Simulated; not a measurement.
# FePt3 (Pm-3m): equation of state

One table from this session's results is given with a row withheld; the runs are named, their logs left out.

Computed with an electronic-structure code (DFT PBE, scalar-relativistic, plane waves, PAW, unless a step's input says otherwise).

Spin polarisation is switched off on purpose; where the compound carries moments, volume, stiffness and gap are then not the real material's.

## The system as given

Symmetry: Pm-3m, No. 221, cubic system. The conventional cell has a = 3.862 Å, b = 3.862 Å, c = 3.862 Å, α = 90.00°, β = 90.00°, γ = 90.00°. Fe (site symmetry m-3m) is surrounded by 12 Pt at 2.73 Å. Pt (site symmetry 4/mmm) has 4 Fe at 2.73 Å and 8 Pt at 2.73 Å as nearest neighbours.

Structure file:

```xyz
4
Lattice="3.8625 0.0000 0.0000 0.0000 3.8625 0.0000 0.0000 0.0000 3.8625" Properties=species:S:1:pos:R:3 pbc="T T T"
Fe    0.0000    0.0000    0.0000
Pt    0.0000    1.9312    1.9312
Pt    1.9312    0.0000    1.9312
Pt    1.9312    1.9312    0.0000
```

This cell comes from an earlier session at PBE: 14.406 Å³/atom at 0.00 GPa, on a 10×10×10 mesh.

Volume factors to run: 0.980, 1.020, 0.960, 1.040.

The first run:

input.yaml reads:

```yaml
crystal:
  lattice:
    - [3.8365454265, 0.0, 0.0]
    - [0.0, 3.8365454265, 0.0]
    - [0.0, 0.0, 3.8365454265]
  atoms:
    - { symbol: Fe, position: [0.0, 0.0, 0.0] }
    - { symbol: Pt, position: [0.0, 0.5, 0.5] }
    - { symbol: Pt, position: [0.5, 0.0, 0.5] }
    - { symbol: Pt, position: [0.5, 0.5, 0.0] }
basis:
  ecutwfc: 420
  ecutrho_ratio: 4
kpoints:
  mp_grid: { grid: [10, 10, 10] }
hamiltonian:
  xc: pbe
scf:
  occupations: { method: gaussian, width: 0.05 }
output:
  forces: true
  stress: true
  eigenvalues: true
```

Command:

```sh
$ dft run input.yaml --threads 1 --pin off --max-ram 2560MiB --backend cpu --events-out ev --progress --plain --runs-dir out
```

Steps of the session up to this table: Scaling the volume by 0.980; Volume × 1.020; Scaling the volume by 0.960; At 1.040 of the relaxed volume.

One table of the session follows, with a row left open; its other results are not shown here.

It belongs to the step «Energy and pressure against volume». 

| volume (Å³/atom) | energy (meV/atom) | pressure (GPa) |
| --- | --- | --- |
| 13.829 | 19.75 | 11.50 |
| 14.118 | ? | ? |
| 14.406 | 0.00 | 0.00 |
| 14.694 | 4.40 | -4.76 |
| 14.982 | 16.84 | -8.95 |

Estimate the missing values for volume (Å³/atom) = 14.118.

Worked estimate for «energy (meV/atom)». A straight line through the neighbours (13.829, 19.75) and (14.406, 0.00) gives 19.75 + (0.00 − 19.75) × (14.118 − 13.829) / (14.406 − 13.829) = 9.86; a parabola fitted to 3 rows on both sides gives 5.09.

The run gave: energy (meV/atom): 4.71; pressure (GPa): 5.39. In «energy (meV/atom)» the line misses by +5.15 and the parabola by +0.38.

Timing: 5 of the runs behind this (inputs of 4 atoms) needed 2.4 to 32 s of wall time each (median 2.9 s), on one thread of AMD EPYC 9R45 (Zen 5). The hosts were shared, so the times are rough. The program was a development build.
